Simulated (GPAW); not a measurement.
Crystal: Nb3Sn.

```
CELL_PARAMETERS angstrom
5.28210 0.00000 0.00000
0.00000 5.28210 0.00000
0.00000 0.00000 5.28210
ATOMIC_POSITIONS crystal
Sn 0.50000 0.50000 0.50000
Sn 0.00000 0.00000 0.00000
Nb 0.00000 0.50000 0.25000
Nb 0.00000 0.50000 0.75000
Nb 0.50000 0.25000 0.00000
Nb 0.75000 0.00000 0.50000
Nb 0.50000 0.75000 0.00000
Nb 0.25000 0.00000 0.50000
```

* Program: GPAW 26.7.0
* Task: relaxation of cell and atoms
* Functional: PBEsol
* Dispersion: D4
* Potentials or basis: PAW data sets generated in the run's folder for this functional
* Cutoff: 600 eV
* Basis: pw
* k mesh: 4 × 4 × 4
* Occupations: fermi-dirac, width 0.05 eV
* Spin: no spin polarisation

At the start: pressure -5.3 GPa; volume 18.42 Å³/atom.

Problem. How do energy, volume and symmetry change on relaxing?

Solution. Over 3 steps the energy falls by 9.8 meV/atom and the volume is 17.84 Å³/atom (-3.2 %); space group Pm-3n (No. 223, to 0.05 Å).

Step by step:
```
step  energy change (eV)  largest force (eV/Å)  pressure (GPa)  volume (Å³)
   1              0.0000                0.0000           -5.27       147.37
   2             -0.0151                0.0000           -4.76       146.90
   3             -0.0781                0.0000            0.18       142.69
```

Final structure:
```cif
data_structure
_symmetry_space_group_name_H-M 'P 1'
_symmetry_Int_Tables_number 1
_cell_length_a 5.2256
_cell_length_b 5.2256
_cell_length_c 5.2256
_cell_angle_alpha 90.000
_cell_angle_beta 90.000
_cell_angle_gamma 90.000
_cell_volume 142.69
loop_
_atom_site_label
_atom_site_type_symbol
_atom_site_fract_x
_atom_site_fract_y
_atom_site_fract_z
_atom_site_occupancy
Sn1 Sn 0.50000 0.50000 0.50000 1
Sn2 Sn 0.00000 0.00000 0.00000 1
Nb1 Nb 0.00000 0.50000 0.25000 1
Nb2 Nb 0.00000 0.50000 0.75000 1
Nb3 Nb 0.50000 0.25000 0.00000 1
Nb4 Nb 0.75000 0.00000 0.50000 1
Nb5 Nb 0.50000 0.75000 0.00000 1
Nb6 Nb 0.25000 0.00000 0.50000 1
```

Caveat: the real-space grid changes only in steps as the cell moves; pairwise dispersion overbinds metals, which lowers pressure and volume.

Time and hardware: the PBEsol+D4 cell relaxation behind this (8 atoms in its input) took 4.2 min on one thread of Arm Neoverse V2. The host was shared, so the time is rough.
